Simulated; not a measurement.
Clean, relaxed (100) surface of WC, space group P-6m2 (No. 187) (top face towards +c; held atoms: 1, 2, 3, 4, 5, 6, 7, 8, 9, 10, 11, 12):

```
CELL_PARAMETERS angstrom
5.66533 0.00000 0.00000
0.00000 5.80381 0.00000
0.00000 0.00000 21.86396
ATOMIC_POSITIONS crystal
C 0.25000 0.00000 0.36590
C 0.25000 0.50000 0.36590
C 0.75000 0.00000 0.36590
C 0.75000 0.50000 0.36590
W 0.00000 0.75000 0.40421
W 0.00000 0.25000 0.40421
W 0.50000 0.75000 0.40421
W 0.50000 0.25000 0.40421
C 0.25000 0.75000 0.48084
C 0.25000 0.25000 0.48084
C 0.75000 0.75000 0.48084
C 0.75000 0.25000 0.48084
W 0.00000 0.50000 0.51963
W 0.00000 0.00000 0.51963
W 0.50000 0.50000 0.51963
W 0.50000 0.00000 0.51963
C 0.25000 0.50000 0.59707
C 0.25000 0.00000 0.59707
C 0.75000 0.50000 0.59707
C 0.75000 0.00000 0.59707
W 0.00000 0.25000 0.63280
W 0.00000 0.75000 0.63280
W 0.50000 0.25000 0.63280
W 0.50000 0.75000 0.63280
```

The calculation used an electronic-structure code, DFT PBE+D3(BJ), scalar-relativistic, plane waves, PAW. Settings: cutoff 420 eV, Γ-centred mesh 4×3×1 on the computed 29-atom cell, Gaussian smearing of 0.10 eV; no spin polarisation. The cell repeats along c with a dipole correction in the vacuum.

CCl4 is put on the top face, one molecule per 32.9 Å², and relaxed from 2 starts; the cell is lengthened along c to keep the vacuum. E_ads is per molecule, from the clean relaxed slab and the free relaxed molecule; negative means bound; no zero-point or thermal terms, forces under 0.04 eV/Å, and the free molecule is spin-polarised where open-shell. Heights count from the highest slab atom. Δp counts per cell along +c.

| start | E_ads (eV) | molecule | lowest atom's height (Å) | shortest contact | Δφ top (eV) | Δp (e·Å) |
| --- | --- | --- | --- | --- | --- | --- |
| flat, lowest atom Cl over a hollow C-C site | -3.05 | splits into CCl2 + Cl + Cl | 1.94 | Cl–W 2.44 Å | +0.32 | -0.059 |
| upright, lowest atom Cl over a hollow C-C site | -2.91 | splits into CCl3 + Cl | 1.93 | Cl–W 2.43 Å | -0.36 | +0.063 |

Each end is the local minimum that its start leads to. The pieces were run without spin polarisation.

Wall-clock times, where recorded: PBE+D3(BJ) cell relaxation (2 atoms), 13 s; PBE+D3(BJ) single point (3 runs, 5 to 29 atoms), 7.5 to 55 s each; PBE+D3(BJ) relaxation (4 runs, 5 to 29 atoms), 9.5 s to 47 min each. They ran on 4 threads of various AMD EPYC, Arm Neoverse and Intel Xeon processors. Launch command of the longest: `dft run input.yaml --threads 4 --pin off --max-ram 10240MiB --backend cpu --events-out ev --progress --plain --runs-dir out`. The times give a sense of scale, and aren't a controlled comparison. The hosts were shared, so the times are rough. The program was a development build.
